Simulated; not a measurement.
BN (P6_3/mmc) from a database structure, relaxed with r2SCAN+rVV10: space group P6_3/mmc (No. 194), hexagonal; a = 2.500 Å, c = 6.584 Å in the conventional setting, 8.91 Å³ an atom. B is surrounded by 3 N at 1.44 Å; N is surrounded by 3 B at 1.44 Å. One-shot G0W0@PBE in a plane-wave code on a 9×9×4 mesh (contour deformation, no spin-orbit coupling), from a PBE gap of 3.597 eV over the mesh points (the G0W0 gap is indirect on the mesh); the number N of bands summed and the screening cutoff rise together. The values are computed, spin-unpolarised, and not measurements.

| N | cutoff (eV) | 1000/N | G0W0 gap (eV) |
| --- | --- | --- | --- |
| 114 | 120 | 8.772 | 5.025 |
| 271 | 220 | 3.690 | 5.196 |

Question: Lay a straight line in 1000/N through these rows.

Answer: The slope is -0.0336 eV per unit of 1000/N and the intercept 5.320 eV.

Question: Predict the gap at N = 492 (300 eV).

Answer: 5.320 + (-0.0336) × 2.033 = 5.252 eV; the run gives 5.254 eV, +0.002 eV from the line.

Question: With that run's result added, what limit do the last two rows suggest?

Answer: Their slope is (5.254 − 5.196)/(2.033 − 3.690) = -0.0350, which meets 1/N = 0 at 5.33 eV, against 5.320 eV from the first line. The two lines nearly agree; the k mesh isn't extrapolated.

Time and hardware: 3 timed runs behind this (inputs of 4 atoms) took 17 to 39 s of wall time each, on one NVIDIA H100 GPU, with 4 threads of AMD EPYC 7R13 (Zen 3). The hosts were shared, so the times are rough. The program was a development build.
